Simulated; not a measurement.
# Symmetry broken, then relaxed in Sc$_{3}$Al

Method: DFT PBEsol, scalar-relativistic, plane waves, PAW. The runs took a 420 eV cutoff, a Γ-centred 6×6×8 mesh and Gaussian smearing (0.15 eV). No spin polarisation. Energies are free energies at this smearing, counted from the undisturbed cell; pressure is positive in compression.

The undisturbed cell (relaxed at this level; it needn't be the usual structure):

```
Sc Al
1.0
     6.23672    0.00000    0.00000
    -3.11836    5.40116    0.00000
     0.00000    0.00000    4.97800
Sc Al
6 2
Direct
  0.82812 0.17188 0.75000
  0.34376 0.17188 0.75000
  0.82812 0.65624 0.75000
  0.17188 0.82812 0.25000
  0.65624 0.82812 0.25000
  0.17188 0.34376 0.25000
  0.66667 0.33333 0.25000
  0.33333 0.66667 0.75000
```

The atoms are displaced (Å, in the unstrained cell):

```
atom ux uy uz
 Sc1   0.000  -0.012  -0.011
 Sc2  -0.001  -0.014   0.005
 Sc3   0.012   0.011  -0.002
 Sc4   0.005   0.013   0.014
 Sc5  -0.010   0.003   0.011
 Sc6  -0.013  -0.016   0.002
 Al7   0.000   0.008  -0.002
 Al8   0.007   0.006  -0.017
```

The cell is strained by (-0.0104, 0.0818, -0.0715, -0.0885, 0.0259, -0.0217) (xx, yy, zz, yz, xz, xy; engineering shear). Cell and atoms are then relaxed.

Does the relaxation return to the undisturbed structure?

Yes (up to a choice of domain or origin): same space group and volume, and an energy 0.0 meV/atom from it. The disturbance itself cost 100.9 meV/atom. The final space group reads P6_3/mmc (tolerance 0.05 Å) and the volume changes by 0.05 %.

Final structure:

```
Sc Al
1.0
     6.24004   -0.00002    0.00034
    -3.12003    5.40483   -0.00081
     0.00032   -0.00078    4.97455
Sc Al
6 2
Direct
  0.82819 0.17176 0.75001
  0.34356 0.17177 0.75000
  0.82821 0.65641 0.74999
  0.17180 0.82824 0.24999
  0.65644 0.82823 0.25000
  0.17179 0.34359 0.25001
  0.66668 0.33335 0.25000
  0.33332 0.66665 0.75000
```

The relaxation, step by step (energy from the first step; small jumps at an unchanged geometry come where the plane waves are selected anew for the new cell):

```tsv
step	ΔE (meV/atom)	largest force component (eV/Å)	pressure (GPa)
1	0.0	0.622	1.57
2	-80.3	0.156	0.17
3	-99.4	0.050	0.94
4	-100.6	0.009	0.07
5	-100.6	0.001	0.00
6	-100.9	0.001	0.02
```

Frames along the relaxation (Å, eV/Å):

```xyz
8
Lattice="6.172 -0.068 0.081 -3.144 5.877 -0.279 0.064 -0.220 4.622" Properties=species:S:1:pos:R:3:forces:R:3 pbc="T T T" step=1
Sc    4.619    0.777    3.475   -0.238   -0.063   -0.055
Sc    1.629    0.806    3.451    0.128   -0.021   -0.109
Sc    3.108    3.647    3.348   -0.099   -0.601    0.094
Sc   -1.522    4.813    0.950    0.180    0.040    0.027
Sc    1.453    4.771    0.987   -0.008    0.078   -0.037
Sc   -0.016    1.937    1.076    0.098    0.622   -0.070
Al    3.082    1.867    1.114   -0.017    0.105    0.131
Al    0.016    3.738    3.292   -0.045   -0.160    0.019
8
Lattice="6.221 -0.032 0.031 -3.138 5.653 -0.091 0.026 -0.077 4.788" Properties=species:S:1:pos:R:3:forces:R:3 pbc="T T T" step=2
Sc    4.599    0.868    3.592    0.156   -0.024    0.010
Sc    1.629    0.885    3.584   -0.150   -0.043    0.004
Sc    3.108    3.549    3.572    0.014    0.129   -0.036
Sc   -1.493    4.674    1.136   -0.123    0.032   -0.021
Sc    1.484    4.658    1.142    0.109    0.046    0.005
Sc   -0.001    1.994    1.156   -0.007   -0.113    0.026
Al    3.107    1.859    1.192    0.009   -0.044   -0.031
Al    0.001    3.691    3.533   -0.006    0.017    0.044
8
Lattice="6.242 0.002 -0.001 -3.119 5.387 0.001 0.000 -0.001 4.920" Properties=species:S:1:pos:R:3:forces:R:3 pbc="T T T" step=3
Sc    4.628    0.931    3.690    0.040   -0.020    0.000
Sc    1.616    0.930    3.690   -0.039   -0.020    0.000
Sc    3.123    3.532    3.691    0.000    0.050   -0.002
Sc   -1.505    4.457    1.231   -0.040    0.021    0.000
Sc    1.507    4.458    1.230    0.039    0.020    0.000
Sc    0.000    1.856    1.230    0.000   -0.050    0.001
Al    3.121    1.796    1.230    0.001    0.000    0.000
Al    0.002    3.592    3.691   -0.001    0.000    0.001
8
Lattice="6.236 0.000 0.001 -3.118 5.402 -0.002 0.000 -0.001 4.976" Properties=species:S:1:pos:R:3:forces:R:3 pbc="T T T" step=4
Sc    4.629    0.928    3.732    0.007   -0.006    0.000
Sc    1.608    0.928    3.732   -0.008   -0.006    0.000
Sc    3.119    3.544    3.731   -0.001    0.008    0.001
Sc   -1.511    4.473    1.243   -0.008    0.006    0.000
Sc    1.511    4.473    1.243    0.009    0.006    0.000
Sc    0.000    1.856    1.244    0.001   -0.008   -0.001
Al    3.118    1.800    1.244    0.000    0.001    0.000
Al    0.000    3.600    3.731    0.000   -0.001    0.000
8
Lattice="6.240 0.000 0.000 -3.120 5.405 -0.001 0.000 -0.001 4.975" Properties=species:S:1:pos:R:3:forces:R:3 pbc="T T T" step=5
Sc    4.632    0.928    3.731    0.001    0.000    0.000
Sc    1.608    0.928    3.731   -0.001    0.000    0.000
Sc    3.120    3.547    3.731    0.000    0.001    0.000
Sc   -1.512    4.476    1.243   -0.001    0.000    0.000
Sc    1.512    4.476    1.243    0.001    0.000    0.000
Sc    0.000    1.857    1.243    0.000   -0.001    0.000
Al    3.120    1.801    1.244    0.000    0.000    0.000
Al    0.000    3.603    3.730    0.000    0.000    0.000
8
Lattice="6.240 0.000 0.000 -3.120 5.405 -0.001 0.000 -0.001 4.975" Properties=species:S:1:pos:R:3:forces:R:3 pbc="T T T" step=6
Sc    4.632    0.928    3.731    0.001    0.000    0.000
Sc    1.608    0.928    3.731   -0.001    0.000    0.000
Sc    3.120    3.547    3.731    0.000    0.001    0.000
Sc   -1.512    4.476    1.243   -0.001    0.000    0.000
Sc    1.512    4.476    1.243    0.001    0.000    0.000
Sc    0.000    1.857    1.243    0.000   -0.001    0.000
Al    3.120    1.801    1.244    0.000    0.000    0.000
Al    0.000    3.603    3.730    0.000    0.000    0.000
```

Cost: 3 runs of about 17 core-minutes in all, on Arm Neoverse V1 (shared hosts).